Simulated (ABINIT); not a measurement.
SrTl:

```
Tl Sr
1.0
     4.03200    0.00000    0.00000
     0.00000    4.03200    0.00000
     0.00000    0.00000    4.03200
Tl Sr
1 1
Direct
  0.50000 0.50000 0.50000
  0.00000 0.00000 0.00000
```

```yaml
Program: ABINIT 10.8.3 (patched build)
Task: single point
Functional: PBE
Potentials_or_basis: JTH PAW PBE v2.0
Cutoff: 599 eV
k_mesh: 7 × 7 × 7
Occupations: fermi-dirac, width 0.05 eV
Spin: no spin polarisation
```

On this cell: pressure 1.4 GPa; largest force zero by symmetry; band gap on the k mesh none (metal or under the smearing width).

The same run follows on a disturbed copy (atoms moved at random, drawn with an rms of 0.05 Å):

```
Tl Sr
1.0
     4.03200    0.00000    0.00000
     0.00000    4.03200    0.00000
     0.00000    0.00000    4.03200
Tl Sr
1 1
Cartesian
  2.0583 2.0152 2.0373
  0.0172 -0.0164 -0.0470
```

Problem. What does the disturbed cell give?

Solution. The energy (extrapolated to zero smearing) moves by +2.7 meV/atom; pressure 1.4 GPa; largest force 0.148 eV/Å; band gap on the k mesh none (metal or under the smearing width).

Forces on the atoms (eV/Å):
```
Tl  -0.050 -0.032 -0.136
Sr   0.050  0.032  0.136
```

Run times: of two timed runs behind this (PBE single point; inputs of 2 atoms), the shorter took 26 s of wall time and the longer 3.3 min, on one thread of Arm Neoverse V1. Launch command: `abinit run.abi > log 2>&1`. The hosts were shared with other jobs, which can slow a run.
